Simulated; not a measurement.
# AlAs (F-43m): settings compared

Aim: see how the results for AlAs move with the level of theory and the settings. Levels: PBEsol, PBE. Tasks: phonons, elastic constants.

Everything below comes from runs of the program. Logs are shortened: lines on timing, memory, paths and dates and some standing lists are left out, and cuts for length are marked.

### 1 The crystal as given

It takes space group F-43m (No. 216, cubic). Conventional cell: a = 5.661 Å, b = 5.661 Å, c = 5.661 Å, α = 90.00°, β = 90.00°, γ = 90.00°. As (site symmetry -43m) is surrounded by 4 Al at 2.45 Å. Al (site symmetry -43m) is surrounded by 4 As at 2.45 Å.

### 2 Phonons, PBEsol

input.yaml

```yaml
crystal:
  lattice:
    - [0.0, 2.8304, 2.8304]
    - [2.8304, 0.0, 2.8304]
    - [2.8304, 2.8304, 0.0]
  atoms:
    - { symbol: As, position: [0.75, 0.75, 0.75] }
    - { symbol: Al, position: [0.0, 0.0, 0.0] }
kpoints:
  mp_grid: { grid: [6, 6, 6] }
scf:
  occupations: { method: fermi_dirac, width: 0.05 }
hamiltonian:
  xc: pbesol
  pseudopotentials: { kind: all_electron, lapw: { basis_error: 0.001 } }
output: {}
phonons:
  method: fd
  supercell: [1, 1, 1]
```

Potentials or basis: all-electron LAPW, scalar-relativistic.

Started as:

```sh
dft run input.yaml --threads 1 --pin off --max-ram 3072MiB --backend cpu --events-out ev --progress --plain --runs-dir out
```

Standard output:

```text
Warning: RAYON_NUM_THREADS=1 ignored (pool sized by the plan → 1); use --threads N
LAPW: plane waves up to 8.567 Å⁻¹, error target 1.0e-3 eV per atom; small_component_spin mean_spin; Al in spheres of 1.106 Å, 11 of its electrons in bands, Dirac shells []; As in spheres of 1.272 Å, 23 of its electrons in bands, Dirac shells [] (how accurate: hamiltonian.pseudopotentials.lapw.basis_error, Limitations)
Engine: dft, x86_64-unknown-linux-gnu
Pseudopotentials: kind: all_electron
Pseudopotential: As, LAPW, valence charge 23, lapw/all_electron/scalar/gaussian/As, Koelling and Harmon's equation, gaussian nucleus
Pseudopotential: Al, LAPW, valence charge 11, lapw/all_electron/scalar/gaussian/Al, Koelling and Harmon's equation, gaussian nucleus
Functional definition: PBEsol
  exchange = pbesol_x
  correlation = pbesol_c
Crystal: 2 atoms, lattice volume = 45.350 Å³
Basis set: ecut = 279.63641857507935 eV, 531 PW (Γ), exchange–correlation at level 2
Bands: 21, of which v1, the nominal top of the filled ones, is band 17 counted from 1 (16 counted from 0)
Symmetry: 24 space group operations
k-points: 16 of 216 (time reversal used)
Non-local potential: As, projectors of the file, none
Non-local potential: Al, projectors of the file, none
Initial density: superposition of atomic densities (chi_scale 0.1, normalization cell, long waves kept (reshape's long-wave potential 0.00 eV rms))
Initial wavefunctions: plane waves of lowest kinetic energy (no species holds an atomic orbital)
Functional: x = pbesol(κ = 0.804, μ = 0.12345679012345678), c = pbesol(β = 0.046)
iter 1 solved again at ethr=2.52e-3 eV; its pass at ethr=1.00e-1 eV (dr2=8.57e-1 eV) is discarded
SCF iter   1: F=—  HF=-68076.514339 eV  |F-HF|=—  |Δ(HF+E_count)|=         —  Δρ=3.59e-2  dr2=8.58e-1  ethr=2.52e-3  ⟨swp⟩=2.0  Hψ=2192  notcnv=0
preconditioner: auto → none  [insulator: Δε(μ)=1.878 eV  Ē_g=10.141 eV  σ=0.050 eV  W_gap=1.00  n_scr=14 (ndim 8)  ℏωp=15.6 eV  f_vac=0.010  D(μ)=0.00/eV (n_scr^D=0)  ε∞_Penn≈3.4]
iter 2 solved again at ethr=1.98e-4 eV; its pass at ethr=2.52e-3 eV (dr2=6.75e-2 eV) is discarded
SCF iter   2: F=—  HF=-68076.285577 eV  |F-HF|=—  |Δ(HF+E_count)|=   2.29e-1  Δρ=1.30e-2  dr2=6.74e-2  ethr=1.98e-4  ⟨swp⟩=2.0  Hψ=1692  notcnv=0
SCF iter   3: F=—  HF=-68076.271685 eV  |F-HF|=—  |Δ(HF+E_count)|=   1.39e-2  Δρ=4.17e-3  dr2=8.43e-3  ethr=1.98e-4  ⟨swp⟩=2.0  Hψ=978  notcnv=0
SCF iter   4: F=—  HF=-68076.269862 eV  |F-HF|=—  |Δ(HF+E_count)|=         —  Δρ=6.96e-4  dr2=1.17e-4  ethr=2.48e-5  ⟨swp⟩=2.0  Hψ=918  notcnv=0
the basis was enlarged: its passes take 151.9 KiB over the memory plan, 1 of 1 planned eigensolver slots
SCF iter   5: F=—  HF=-68076.269707 eV  |F-HF|=—  |Δ(HF+E_count)|=   1.55e-4  Δρ=1.72e-4  dr2=1.01e-5  ethr=3.43e-7  ⟨swp⟩=2.9  Hψ=933  notcnv=0
SCF iter   6: F=—  HF=-68076.269712 eV  |F-HF|=—  |Δ(HF+E_count)|=   4.46e-6  Δρ=2.30e-5  dr2=1.34e-7  ethr=2.96e-8  ⟨swp⟩=2.9  Hψ=944  notcnv=0
SCF iter   7: F=—  HF=-68076.269712 eV  |F-HF|=—  |Δ(HF+E_count)|=   1.77e-7  Δρ=4.11e-6  dr2=5.87e-9  ethr=3.93e-10  ⟨swp⟩=3.0  Hψ=972  notcnv=0
SCF iter   8: F=-68076.269712 eV  HF=-68076.269712 eV  |F-HF|=5.82e-11  |Δ(HF+E_count)|=   7.68e-9  Δρ=4.19e-7  dr2=8.79e-11  ethr=1.73e-11  ⟨swp⟩=3.0  Hψ=979  notcnv=0
SCF 1 converged in 8 iterations: F = -68076.269712 eV  dr2 = 8.79e-11
Symmetry: 4 space group operations
k-points: 46 of 216 (time reversal used)
Initial density: handed on by an earlier stage of this run
Initial wavefunctions: plane waves of lowest kinetic energy (no species holds an atomic orbital; no wavefunctions were taken with the density)
iter 1 solved again at ethr=2.34e-7 eV; its pass at ethr=1.00e-1 eV (dr2=7.97e-5 eV) is discarded
SCF iter   1: F=—  HF=-68076.269259 eV  |F-HF|=—  |Δ(HF+E_count)|=         —  Δρ=4.27e-4  dr2=7.09e-5  ethr=2.34e-7  ⟨swp⟩=4.4  Hψ=7986  notcnv=0
preconditioner: auto → none  [insulator: Δε(μ)=1.294 eV  Ē_g=9.874 eV  σ=0.050 eV  W_gap=1.00  n_scr=14 (ndim 8)  ℏωp=15.6 eV  f_vac=0.111  D(μ)=0.00/eV (n_scr^D=0)  ε∞_Penn≈3.5]
SCF iter   2: F=—  HF=-68076.269248 eV  |F-HF|=—  |Δ(HF+E_count)|=   1.18e-5  Δρ=1.80e-4  dr2=9.30e-6  ethr=2.09e-7  ⟨swp⟩=2.1  Hψ=2633  notcnv=0
iter 3 solved again at ethr=1.12e-9 eV; its pass at ethr=2.74e-8 eV (dr2=3.82e-7 eV) is discarded
SCF iter   3: F=—  HF=-68076.269250 eV  |F-HF|=—  |Δ(HF+E_count)|=   2.01e-6  Δρ=3.58e-5  dr2=3.79e-7  ethr=1.12e-9  ⟨swp⟩=2.0  Hψ=4607  notcnv=0
SCF iter   4: F=—  HF=-68076.269250 eV  |F-HF|=—  |Δ(HF+E_count)|=   1.76e-7  Δρ=4.53e-6  dr2=5.68e-9  ethr=1.11e-9  ⟨swp⟩=2.0  Hψ=2629  notcnv=0
SCF iter   5: F=-68076.269250 eV  HF=-68076.269250 eV  |F-HF|=1.46e-10  |Δ(HF+E_count)|=   4.34e-9  Δρ=7.32e-7  dr2=1.34e-10  ethr=1.67e-11  ⟨swp⟩=3.0  Hψ=2723  notcnv=0
SCF 2 converged in 5 iterations: F = -68076.269250 eV  dr2 = 1.34e-10
iter 1 solved again at ethr=7.25e-7 eV; its pass at ethr=1.00e-1 eV (dr2=2.46e-4 eV) is discarded
SCF iter   1: F=—  HF=-68076.269334 eV  |F-HF|=—  |Δ(HF+E_count)|=         —  Δρ=5.95e-4  dr2=2.36e-4  ethr=7.25e-7  ⟨swp⟩=4.0  Hψ=7703  notcnv=0
preconditioner: auto → none  [insulator: Δε(μ)=1.293 eV  Ē_g=9.875 eV  σ=0.050 eV  W_gap=1.00  n_scr=14 (ndim 8)  ℏωp=15.6 eV  f_vac=0.112  D(μ)=0.00/eV (n_scr^D=0)  ε∞_Penn≈3.5]
iter 2 solved again at ethr=4.24e-8 eV; its pass at ethr=6.94e-7 eV (dr2=1.44e-5 eV) is discarded
SCF iter   2: F=—  HF=-68076.269251 eV  |F-HF|=—  |Δ(HF+E_count)|=   8.23e-5  Δρ=2.03e-4  dr2=1.43e-5  ethr=4.24e-8  ⟨swp⟩=2.0  Hψ=4613  notcnv=0
SCF iter   3: F=—  HF=-68076.269250 eV  |F-HF|=—  |Δ(HF+E_count)|=   1.73e-6  Δρ=6.12e-5  dr2=1.12e-6  ethr=4.21e-8  ⟨swp⟩=2.0  Hψ=2628  notcnv=0
SCF iter   4: F=—  HF=-68076.269250 eV  |F-HF|=—  |Δ(HF+E_count)|=   1.22e-7  Δρ=5.18e-6  dr2=7.62e-9  ethr=3.30e-9  ⟨swp⟩=2.0  Hψ=2628  notcnv=0
SCF iter   5: F=-68076.269250 eV  HF=-68076.269250 eV  |F-HF|=4.37e-11  |Δ(HF+E_count)|=   4.00e-9  Δρ=6.24e-7  dr2=1.22e-10  ethr=2.24e-11  ⟨swp⟩=2.1  Hψ=2631  notcnv=0
SCF 3 converged in 5 iterations: F = -68076.269250 eV  dr2 = 1.22e-10
SCF converged after 8 iterations
Free energy (F): -68076.269712 eV
Harris-Foulkes:  -68076.269712 eV  (|F-HF|=5.82e-11)
Internal energy: -68076.269712 eV  (E = F + TS)
E sigma→0 (E₀):  -68076.269712 eV
Entropy (-TS):   -0.000000 eV (-0.000 meV/atom)
Fermi energy:    7.937489 eV
--- Per-component energies (eV) ---
  E_band       = -1854.271798
  E_kinetic    = 69454.216723
  E_xc         = -2732.134684
  E_electrostatic = -134798.351750  (all electrons and nuclei)
  E_smearing   = -0.000000  (= −TS)
  E_closure    = 0.000000  (closes the sum)
  E_atoms      = -68066.213488  (free atoms, spherical and without spin; not in F)
  Σ components = -68076.269712   (vs F -68076.269712, Δ=0.00e0)
  Basis errors (estimates in eV, not in F): energy 4.3e-4 per atom: plane waves 4.0e-4 (2.4e-4 summed), levels above the bands 2.8e-55, relativity 5.7e-9, radial functions 3.6e-5, core shells 4.7e-11; eigenvalues (radial functions only) 4.2e-7; not estimated: angular momenta, meshes, grids; target (lapw.basis_error) 1.0e-3; muffin-tin radii Al 1.106 Å, As 1.272 Å
--- Forces (eV/Å), atoms counted from 1 ---
  atom   1  As     0.00000000     0.00000000    -0.00000000
  atom   2  Al    -0.00000000    -0.00000000     0.00000000
  max |Σ_I F_I| component: 1.62e-17 eV/Å
--- Band table (eV; the first three rows and the last of 16) ---
  k-point 0: bands = ["-176.2983", "-119.8593", "-119.8593", "-119.8593", "-95.2482", "-56.9274", "-56.9274", "-56.9274", "-27.1249", "-27.1249", "-27.1249", "-27.1140", "-27.1140", "-4.6179", "7.2740", "7.2740", "7.2740", "9.2355", "11.5412", "11.5412", "11.5412"]
  k-point 1: bands = ["-176.2983", "-119.8593", "-119.8593", "-119.8593", "-95.2482", "-56.9274", "-56.9273", "-56.9273", "-27.1248", "-27.1247", "-27.1247", "-27.1140", "-27.1140", "-4.3491", "5.1571", "7.0104", "7.0104", "10.0340", "11.9773", "11.9773", "12.4126"]
  k-point 2: bands = ["-176.2983", "-119.8593", "-119.8593", "-119.8593", "-95.2482", "-56.9275", "-56.9274", "-56.9274", "-27.1247", "-27.1242", "-27.1242", "-27.1139", "-27.1139", "-3.6689", "2.7580", "6.6102", "6.6102", "9.5780", "12.1024", "12.1024", "14.6561"]
  k-point 15: bands = ["-176.2983", "-119.8593", "-119.8593", "-119.8593", "-95.2482", "-56.9275", "-56.9274", "-56.9274", "-27.1251", "-27.1237", "-27.1230", "-27.1143", "-27.1133", "-2.6224", "2.0803", "4.3116", "4.5581", "10.3560", "11.3363", "14.3399", "15.0614"]
--- Phonons: 2 displaced members + reference (amplitude 0.01 Å, Σ member SCF iterations 10) ---
  symmetry images taken by strict's conditions (phonons.symmetry_images: auto; settled by no image being taken that strict refuses)
  ASR residual: 8.608e-4 → 0.000e0 eV/Å²; symmetrization residual: 1.356e-5 eV/Å²
  largest component of a force at the reference: 3.2e-17 eV/Å
  ASR residual per site (eV/Å²): 8.61e-4 7.49e-4
  Γ frequencies (cm⁻¹): 0.00 0.00 0.00 356.00 356.00 356.00
  density of states and harmonic sums: on the 19×19×19 q-mesh, interpolated from the force constants of a 1×1×1 supercell (no non-analytic term)
  largest difference from the sums on the solved wave vectors: F 4.31e-1 eV, S 6.89e-4 and C_V 2.58e-4 eV/K
  zero-point energy: 0.087593 eV/cell   skipped modes (ω ≤ 0): 3   left out of the sums: 7.29e-5 of the cell's modes: C_V's classical limit lies that fraction below 3 k_B per atom; for a crystal, a wire or a layer, F and S can be off by more, and a phonons.interpolated_qmesh denser along its periods is the remedy for the sampling
```

Wall time 58 s (1 thread of Intel Xeon at 2.50GHz (Skylake/Cascade Lake), shared host); peak memory 0.34 GiB.

What came out:

| Quantity | Value |
| --- | --- |
| Free energy | -68076.2697 eV |
| Band gap on the k mesh | 1.33 eV, indirect (least direct gap 1.96 eV) |
| Highest phonon frequency at Γ, LO-TO splitting left out | 356 cm⁻¹ |

Phonon frequencies in cm⁻¹ (negative: imaginary):
```tsv
q point	frequencies
(0.000, 0.000, 0.000)	0 0 0 356 356 356
```

A k mesh can miss the band edges.

### 3 Elastic constants, PBE

input.yaml: that of step 2 with these lines changed.

```diff
@@ -13,7 +13,9 @@
 hamiltonian:
-  xc: pbesol
+  xc: pbe
   pseudopotentials: { kind: all_electron, lapw: { basis_error: 0.001 } }
-output: {}
-phonons:
-  method: fd
-  supercell: [1, 1, 1]
+output:
+  forces: true
+  stress: true
+elastic:
+  mode: relaxed_ion
+  stencil: two_point
```

Potentials or basis: all-electron LAPW, scalar-relativistic.

Started as:

```sh
dft run input.yaml --threads 1 --pin off --max-ram 3072MiB --backend cpu --events-out ev --progress --plain --runs-dir out
```

Wall time 3.2 min (1 thread of Intel Xeon at 2.50GHz (Skylake/Cascade Lake), shared host); peak memory 0.36 GiB.

The run converged. Its results:

| Item | Value |
| --- | --- |
| Free energy | -68132.4033 eV |
| Pressure | 2.6 GPa |
| Band gap on the k mesh | 1.44 eV, indirect (least direct gap 2.05 eV) |
| Elastic constants C11, C12, C44 | 115, 60, 53 GPa |
| Voigt bulk modulus | 78 GPa |

Levels at points of the mesh, in eV from the valence-band top:
```csv
k point,band 13,band 14,band 15,band 16,band 17,band 18,band 19,band 20,band 21
"(0.00, 0.00, 0.00)",-34.36,-11.87,0.00,0.00,0.00,2.05,4.30,4.30,4.30
"(0.00, 0.00, -0.50)",-34.36,-10.45,-5.56,-0.82,-0.82,2.14,4.69,4.69,7.76
"(0.00, -0.50, -0.50)",-34.36,-9.90,-5.42,-2.17,-2.17,1.44,2.30,10.33,10.33
```

Elastic tensor in Voigt notation (GPa, in the Cartesian axes of the cell as first typed):
```
115  60  60   0   0   0
 60 115  60   0   0   0
 60  60 115   0   0   0
  0   0   0  53   0   0
  0   0   0   0  53   0
  0   0   0   0   0  53
```
